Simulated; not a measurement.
The calculation used DFT PBE, scalar-relativistic, plane waves, PAW.

Cutoff 420 eV; k points 12×12×12 on the computed 4-atom cell (Γ-centred); Gaussian smearing, width 0.10 eV; no spin polarisation.

Structure with the computed forces (eV/Å) in the last three columns:

```xyz
4
Lattice="3.1707 -0.1234 -0.1234 -0.1234 3.1707 -0.1234 -0.1234 -0.1234 3.1707" Properties=species:S:1:pos:R:3:forces:R:3 pbc="T T T" pressure_GPa=-4.84
Hf   -0.0852   -0.0852   -0.0852    0.9570    0.9570    0.9570
H    -0.1283    1.5938    1.5437   -0.0630   -0.4710   -0.4230
H     1.5437   -0.1283    1.5938   -0.4230   -0.0630   -0.4710
H     1.5938    1.5437   -0.1283   -0.4710   -0.4230   -0.0630
```

Stress tensor (GPa, compression positive):

```
-4.84  5.94  5.94
 5.94 -4.84  5.94
 5.94  5.94 -4.84
```

Spin–orbit coupling is left out, which can shift energies with elements as heavy as these.

Cost: the PBE single point behind this (4 atoms in its input) took 10 s (wall time) on one thread (processor not recorded). The program was a development build.
